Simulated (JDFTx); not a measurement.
# In2Pt (Damiaoite) (Fm-3m) in JDFTx: equation of state

How stiff is In2Pt (Damiaoite) in PBEsol, and what volume does it want? The cell is scaled to several volumes.

Program: JDFTx 1.7.0 (patched build). These are calculated values, not measurements. Logs are shortened: lines on timing, memory, paths and dates and some standing lists are left out, and cuts for length are marked. The log counts tension as positive stress, the text compression.

## 1. The structure

The structure is cubic, space group Fm-3m (No. 225). The conventional cell has a = 6.364 Å, b = 6.364 Å, c = 6.364 Å, α = 90.00°, β = 90.00°, γ = 90.00°. Pt (site symmetry m-3m) has 8 In at 2.76 Å as nearest neighbours. In (site symmetry -43m) is surrounded by 4 Pt at 2.76 Å.

## 2. Equation of state, PBEsol, 20.19 Å³/atom (volume scaled by 0.94)

In2Pt.in reads:

```
lattice \
    0.0000000000     5.8903575847     5.8903575847 \
    5.8903575847     0.0000000000     5.8903575847 \
    5.8903575847     5.8903575847     0.0000000000
coords-type Lattice
ion Pt     0.0000000000     0.0000000000     0.0000000000 1
ion In     0.7500000000     0.7500000000     0.7500000000 1
ion In     0.2500000000     0.2500000000     0.2500000000 1

ion-species pseudo/Pt.upf
ion-species pseudo/In.upf
elec-cutoff 42 336
elec-ex-corr gga-PBEsol
kpoint-folding 7 7 7
elec-smearing Fermi 0.0018374661
elec-n-bands 30
electronic-SCF nIterations 100 energyDiffThreshold 1e-09
electronic-minimize nIterations 30 energyDiffThreshold 1e-7
forces-output-coords Cartesian

dump-name run.$VAR
dump End Ecomponents EigStats BandEigs Kpoints Forces Stress
```

Potentials or basis: PseudoDojo-SR-PBEsol-0.4.1-standard with smoothed tails.

The run is started by

```sh
jdftx -c 1 -i In2Pt.in -o In2Pt.out
```

Output:

```text
*************** JDFTx 1.7.0 (patched build) ***************

Input parsed successfully to the following command list (including defaults):
[... the input with its defaults ...]

---------- Setting up symmetries ----------

Found 48 point-group symmetries of the bravais lattice
Found 48 space-group symmetries with basis
Applied RMS atom displacement 0 bohrs to make symmetries exact.

---------- Initializing the Grid ----------
R =
[            0      5.89036      5.89036  ]
[      5.89036            0      5.89036  ]
[      5.89036      5.89036            0  ]
unit cell volume = 408.747
G =
[  -0.533345   0.533345   0.533345  ]
[   0.533345  -0.533345   0.533345  ]
[   0.533345   0.533345  -0.533345  ]
Minimum fftbox size, Smin = [  72  72  72  ]
Chosen fftbox size, S = [  72  72  72  ]

---------- Initializing tighter grid for wavefunction operations ----------
R =
[            0      5.89036      5.89036  ]
[      5.89036            0      5.89036  ]
[      5.89036      5.89036            0  ]
unit cell volume = 408.747
G =
[  -0.533345   0.533345   0.533345  ]
[   0.533345  -0.533345   0.533345  ]
[   0.533345   0.533345  -0.533345  ]
Minimum fftbox size, Smin = [  52  52  52  ]
Chosen fftbox size, S = [  54  54  54  ]

---------- Exchange Correlation functional ----------
Initalized PBEsol GGA exchange.
Initalized PBEsol GGA correlation.

---------- Setting up pseudopotentials ----------
Width of ionic core gaussian charges (only for fluid interactions / plotting) set to 0

Reading pseudopotential file 'pseudo/Pt.upf':
  'Pt' pseudopotential, 'PBESOL' functional
  Generated using ONCVPSP code by D. R. Hamann
  18 valence electrons, 4 orbitals, 8 projectors, 1001 radial grid points, with lMax = 3
    5S    l: 0   occupation:  2.0   eigenvalue: -3.744084
    5P    l: 1   occupation:  6.0   eigenvalue: -2.059473
    5D    l: 2   occupation:  9.0   eigenvalue: -0.226650
    6S    l: 0   occupation:  1.0   eigenvalue: -0.209389
  Core radius for overlap checks: 1.88 bohrs.

Reading pseudopotential file 'pseudo/In.upf':
  'In' pseudopotential, 'PBESOL' functional
  Generated using ONCVPSP code by D. R. Hamann
  13 valence electrons, 3 orbitals, 6 projectors, 1001 radial grid points, with lMax = 2
    4D    l: 2   occupation: 10.0   eigenvalue: -0.683211
    5S    l: 0   occupation:  2.0   eigenvalue: -0.303394
    5P    l: 1   occupation:  1.0   eigenvalue: -0.092565
  Core radius for overlap checks: 2.17 bohrs.

Initialized 2 species with 3 total atoms.

Folded 1 k-points by 7x7x7 to 343 k-points.

---------- Setting up k-points, bands, fillings ----------
Reduced to 20 k-points under symmetry.
Computing the number of bands and number of electrons
Calculating initial fillings.
nElectrons:  44.000000   nBands: 30   nStates: 20

----- Setting up reduced wavefunction bases (one per k-point) -----
average nbasis = 5312.959 , ideal nbasis = 5314.017

---------- Setting up ewald sum ----------
Optimum gaussian width for ewald sums = 2.500482 bohr.
Real space sum over 1331 unit cells with max indices [  5  5  5  ]
Reciprocal space sum over 3375 terms with max indices [  7  7  7  ]

---------- Allocating electronic variables ----------
Initializing wave functions:  linear combination of atomic orbitals
Note: number of bands (30) exceeds available atomic orbitals (28)
Pt pseudo-atom occupations:   s ( 2 0 )  p ( 6 )  d ( 10 )
In pseudo-atom occupations:   s ( 2 )  p ( 1 )  d ( 10 )
	FillingsUpdate:  mu: +0.547232848  nElectrons: 44.000000
LCAOMinimize: Iter:   0  F: -233.9849198533715651  |grad|_K:  1.680e-02  alpha:  1.000e+00
	FillingsUpdate:  mu: +0.664054310  nElectrons: 44.000000
LCAOMinimize: Iter:   1  F: -234.3685393153639609  |grad|_K:  5.644e-03  alpha:  4.899e-01  linmin:  1.995e-01  cgtest: -1.772e+00
LCAOMinimize: 	Bad step direction: g.d > 0.
[... 17 lines of inner loops ...]
LCAOMinimize: Iter:   7  F: -234.5137179373211893  |grad|_K:  1.025e-06  alpha:  3.410e-01  linmin: -2.176e-03  cgtest: -1.681e-02
	FillingsUpdate:  mu: +0.568143702  nElectrons: 44.000000
LCAOMinimize: Iter:   8  F: -234.5137179460149355  |grad|_K:  2.807e-08  alpha:  9.172e-01  linmin: -2.405e-03  cgtest: -3.868e-03
LCAOMinimize: Converged (|Delta F|<1.000000e-06 for 2 iters).

-------- Electronic minimization -----------
Will mix electronic density at each iteration.
	FillingsUpdate:  mu: +0.568143702  nElectrons: 44.000000
	FillingsUpdate:  mu: +0.550237615  nElectrons: 44.000000
SCF: Cycle:  0   F: -234.599520009843445   dF: -8.580e-02   |Residual|: 8.842e-02   |deigs|: 1.845e-01
	FillingsUpdate:  mu: +0.545190997  nElectrons: 44.000000
SCF: Cycle:  1   F: -234.604896088127248   dF: -5.376e-03   |Residual|: 3.167e-02   |deigs|: 1.325e-02
	FillingsUpdate:  mu: +0.546824211  nElectrons: 44.000000
SCF: Cycle:  2   F: -234.605868765054794   dF: -9.727e-04   |Residual|: 1.817e-02   |deigs|: 4.135e-03
	FillingsUpdate:  mu: +0.547000033  nElectrons: 44.000000
SCF: Cycle:  3   F: -234.605934772456351   dF: -6.601e-05   |Residual|: 4.814e-03   |deigs|: 9.886e-04
	FillingsUpdate:  mu: +0.547319054  nElectrons: 44.000000
SCF: Cycle:  4   F: -234.605947762336911   dF: -1.299e-05   |Residual|: 1.211e-03   |deigs|: 7.294e-04
	FillingsUpdate:  mu: +0.547417931  nElectrons: 44.000000
SCF: Cycle:  5   F: -234.605949931011594   dF: -2.169e-06   |Residual|: 6.625e-04   |deigs|: 1.961e-04
	FillingsUpdate:  mu: +0.547448778  nElectrons: 44.000000
SCF: Cycle:  6   F: -234.605951371959975   dF: -1.441e-06   |Residual|: 1.059e-04   |deigs|: 9.346e-05
	FillingsUpdate:  mu: +0.547456955  nElectrons: 44.000000
SCF: Cycle:  7   F: -234.605952047443083   dF: -6.755e-07   |Residual|: 6.672e-05   |deigs|: 3.852e-05
	FillingsUpdate:  mu: +0.547455767  nElectrons: 44.000000
SCF: Cycle:  8   F: -234.605952441976825   dF: -3.945e-07   |Residual|: 1.371e-05   |deigs|: 3.424e-05
	FillingsUpdate:  mu: +0.547455121  nElectrons: 44.000000
SCF: Cycle:  9   F: -234.605952607259042   dF: -1.653e-07   |Residual|: 5.479e-06   |deigs|: 2.058e-05
	FillingsUpdate:  mu: +0.547454897  nElectrons: 44.000000
SCF: Cycle: 10   F: -234.605952703521012   dF: -9.626e-08   |Residual|: 4.899e-06   |deigs|: 1.818e-05
	FillingsUpdate:  mu: +0.547455043  nElectrons: 44.000000
SCF: Cycle: 11   F: -234.605952737490753   dF: -3.397e-08   |Residual|: 2.820e-06   |deigs|: 1.522e-05
	FillingsUpdate:  mu: +0.547454957  nElectrons: 44.000000
SCF: Cycle: 12   F: -234.605952758604758   dF: -2.111e-08   |Residual|: 3.936e-06   |deigs|: 1.202e-05
	FillingsUpdate:  mu: +0.547454915  nElectrons: 44.000000
SCF: Cycle: 13   F: -234.605952764420749   dF: -5.816e-09   |Residual|: 1.453e-06   |deigs|: 5.835e-06
	FillingsUpdate:  mu: +0.547454906  nElectrons: 44.000000
SCF: Cycle: 14   F: -234.605952769049622   dF: -4.629e-09   |Residual|: 1.061e-06   |deigs|: 9.308e-06
	FillingsUpdate:  mu: +0.547454916  nElectrons: 44.000000
SCF: Cycle: 15   F: -234.605952770237252   dF: -1.188e-09   |Residual|: 1.247e-06   |deigs|: 4.727e-06
	FillingsUpdate:  mu: +0.547454915  nElectrons: 44.000000
SCF: Cycle: 16   F: -234.605952771173577   dF: -9.363e-10   |Residual|: 1.303e-06   |deigs|: 4.310e-06
	FillingsUpdate:  mu: +0.547454924  nElectrons: 44.000000
SCF: Cycle: 17   F: -234.605952771395039   dF: -2.215e-10   |Residual|: 1.395e-06   |deigs|: 1.656e-06
SCF: Converged (|Delta E|<1.000000e-09 for 2 iters).

Setting wave functions to eigenvectors of Hamiltonian

# Stress tensor in Cartesian coordinates [Eh/a0^3]:
[ -0.000302102            0            0  ]
[            0 -0.000302102            0  ]
[            0            0 -0.000302102  ]

# Ionic positions in lattice coordinates:
ion Pt   0.000000000000000   0.000000000000000   0.000000000000000 1
ion In   0.750000000000000   0.750000000000000   0.750000000000000 1
ion In   0.250000000000000   0.250000000000000   0.250000000000000 1

# Forces in Cartesian coordinates:
force Pt  -0.000000000000000   0.000000000000000   0.000000000000000 1
force In  -0.000000000000000   0.000000000000000   0.000000000000000 1
force In   0.000000000000000   0.000000000000000  -0.000000000000000 1

# Energy components:
   Eewald =     -176.3101991837559410
       EH =       55.9645629854310442
     Eloc =     -178.9748354286646190
      Enl =      -21.5238972877259904
      Exc =      -63.4555699840873828
 Exc_core =       28.5936430715556149
       KE =      121.1009174201713847
-------------------------------------
     Etot =     -234.6053784070759036
       TS =        0.0005743643191468
-------------------------------------
        F =     -234.6059527713950388

IonicMinimize: Iter:   0  F: -234.605952771395039  |grad|_K:       -nan
IonicMinimize: None of the convergence criteria satisfied after 0 iterations.

#--- Lowdin population analysis ---
# oxidation-state Pt +0.215
# oxidation-state In -0.057 -0.057

Dumping 'run.eigStats' ...
	eMin: -3.077175 at state 0 ( [ +0.000000 +0.000000 +0.000000 ] spin 0 )
	HOMO: +0.545038 at state 8 ( [ +0.000000 +0.142857 -0.285714 ] spin 0 )
	mu  : +0.547455
	LUMO: +0.548574 at state 17 ( [ +0.142857 +0.285714 -0.428571 ] spin 0 )
	eMax: +1.007700 at state 18 ( [ +0.142857 +0.428571 -0.428571 ] spin 0 )
	HOMO-LUMO gap: +0.003536
	Optical gap  : +0.025088 at state 10 ( [ +0.000000 +0.285714 +0.285714 ] spin 0 )
Done!
```

Run time: 2.6 min. Hardware: 1 thread of Intel Xeon 6975P-C (Granite Rapids), shared host; peak memory 0.23 GiB.

What came out:

```yaml
Free_energy: -6383.9532 eV
Pressure: 8.9 GPa
Band_gap_on_the_k_mesh: none (metal or under the smearing width)
```

## 3. Equation of state, PBEsol, 20.62 Å³/atom (volume scaled by 0.96)

In2Pt.in: that of step 2 with these lines changed.

```diff
@@ -1,5 +1,5 @@
 lattice \
-    0.0000000000     5.8903575847     5.8903575847 \
-    5.8903575847     0.0000000000     5.8903575847 \
-    5.8903575847     5.8903575847     0.0000000000
+    0.0000000000     5.9318403429     5.9318403429 \
+    5.9318403429     0.0000000000     5.9318403429 \
+    5.9318403429     5.9318403429     0.0000000000
 coords-type Lattice
```

Potentials or basis: PseudoDojo-SR-PBEsol-0.4.1-standard with smoothed tails.

The run is started by

```sh
jdftx -c 1 -i In2Pt.in -o In2Pt.out
```

It took 3.2 min on 1 thread of Intel Xeon 6975P-C (Granite Rapids), shared host; peak memory 0.23 GiB.

It converged, with:

```yaml
Free_energy: -6384.0122 eV
Pressure: 5.8 GPa
Band_gap_on_the_k_mesh: none (metal or under the smearing width)
```

## 4. Equation of state, PBEsol, 21.05 Å³/atom (volume scaled by 0.98)

In2Pt.in: that of step 3 with these lines changed.

```diff
@@ -1,5 +1,5 @@
 lattice \
-    0.0000000000     5.9318403429     5.9318403429 \
-    5.9318403429     0.0000000000     5.9318403429 \
-    5.9318403429     5.9318403429     0.0000000000
+    0.0000000000     5.9727508794     5.9727508794 \
+    5.9727508794     0.0000000000     5.9727508794 \
+    5.9727508794     5.9727508794     0.0000000000
 coords-type Lattice
```

The run is started by

```sh
jdftx -c 1 -i In2Pt.in -o In2Pt.out
```

Wall time 2.9 min (1 thread of Intel Xeon 6975P-C (Granite Rapids), shared host); peak memory 0.23 GiB.

The run converged. Its results:

```yaml
Free_energy: -6384.0481 eV
Pressure: 3.1 GPa
Band_gap_on_the_k_mesh: none (metal or under the smearing width)
```

## 5. Equation of state, PBEsol, 21.48 Å³/atom

In2Pt.in: that of step 4 with these lines changed.

```diff
@@ -1,5 +1,5 @@
 lattice \
-    0.0000000000     5.9727508794     5.9727508794 \
-    5.9727508794     0.0000000000     5.9727508794 \
-    5.9727508794     5.9727508794     0.0000000000
+    0.0000000000     6.0131085286     6.0131085286 \
+    6.0131085286     0.0000000000     6.0131085286 \
+    6.0131085286     6.0131085286     0.0000000000
 coords-type Lattice
```

The run is started by

```sh
jdftx -c 1 -i In2Pt.in -o In2Pt.out
```

It took 2.9 min on 1 thread of Intel Xeon 6975P-C (Granite Rapids), shared host; peak memory 0.25 GiB.

The run converged. Its results:

- Free energy: -6384.0634 eV
- Pressure: 0.7 GPa
- Band gap on the k mesh: none (metal or under the smearing width)

## 6. Equation of state, PBEsol, 21.91 Å³/atom (volume scaled by 1.02)

In2Pt.in: that of step 5 with these lines changed.

```diff
@@ -1,5 +1,5 @@
 lattice \
-    0.0000000000     6.0131085286     6.0131085286 \
-    6.0131085286     0.0000000000     6.0131085286 \
-    6.0131085286     6.0131085286     0.0000000000
+    0.0000000000     6.0529315999     6.0529315999 \
+    6.0529315999     0.0000000000     6.0529315999 \
+    6.0529315999     6.0529315999     0.0000000000
 coords-type Lattice
```

Potentials or basis: PseudoDojo-SR-PBEsol-0.4.1-standard with smoothed tails.

The run is started by

```sh
jdftx -c 1 -i In2Pt.in -o In2Pt.out
```

It took 3 min on 1 thread of Intel Xeon 6975P-C (Granite Rapids), shared host; peak memory 0.25 GiB.

Results (log left out):

```yaml
Free_energy: -6384.0605 eV
Pressure: -1.4 GPa
Band_gap_on_the_k_mesh: none (metal or under the smearing width)
```

## 7. Equation of state, PBEsol, 22.34 Å³/atom (volume scaled by 1.04)

In2Pt.in: that of step 6 with these lines changed.

```diff
@@ -1,5 +1,5 @@
 lattice \
-    0.0000000000     6.0529315999     6.0529315999 \
-    6.0529315999     0.0000000000     6.0529315999 \
-    6.0529315999     6.0529315999     0.0000000000
+    0.0000000000     6.0922374520     6.0922374520 \
+    6.0922374520     0.0000000000     6.0922374520 \
+    6.0922374520     6.0922374520     0.0000000000
 coords-type Lattice
```

The run is started by

```sh
jdftx -c 1 -i In2Pt.in -o In2Pt.out
```

Wall time 2.9 min (1 thread of Intel Xeon 6975P-C (Granite Rapids), shared host); peak memory 0.27 GiB.

It converged, with:

- Free energy: -6384.0417 eV
- Pressure: -3.3 GPa
- Band gap on the k mesh: none (metal or under the smearing width)

## 8. Equation of state, PBEsol, 22.77 Å³/atom (volume scaled by 1.06)

In2Pt.in: that of step 7 with these lines changed.

```diff
@@ -1,5 +1,5 @@
 lattice \
-    0.0000000000     6.0922374520     6.0922374520 \
-    6.0922374520     0.0000000000     6.0922374520 \
-    6.0922374520     6.0922374520     0.0000000000
+    0.0000000000     6.1310425582     6.1310425582 \
+    6.1310425582     0.0000000000     6.1310425582 \
+    6.1310425582     6.1310425582     0.0000000000
 coords-type Lattice
```

The run is started by

```sh
jdftx -c 1 -i In2Pt.in -o In2Pt.out
```

It took 2.8 min on 1 thread of Intel Xeon 6975P-C (Granite Rapids), shared host; peak memory 0.26 GiB.

Results (log left out):

* Free energy: -6384.0087 eV
* Pressure: -4.9 GPa
* Band gap on the k mesh: none (metal or under the smearing width)

## 9. Equation of state, PBEsol

Potentials or basis: PseudoDojo-SR-PBEsol-0.4.1-standard with smoothed tails.

No new run: the results of the series are fitted here.

What came out:

| Quantity | Value |
| --- | --- |
| Equilibrium volume | 21.62 Å³/atom |
| Bulk modulus | 109 GPa |
| Pressure derivative of the bulk modulus | 5.2 |

Energy against volume, from the lowest point:
```tsv
volume (Å³/atom)	energy (meV/atom)
20.190	36.73
20.620	17.05
21.049	5.11
21.479	0.00
21.908	0.95
22.338	7.24
22.767	18.23
```

The run has no spin-orbit coupling, so splittings on Pt are missing. Zero-point motion and thermal expansion aren't in these numbers.
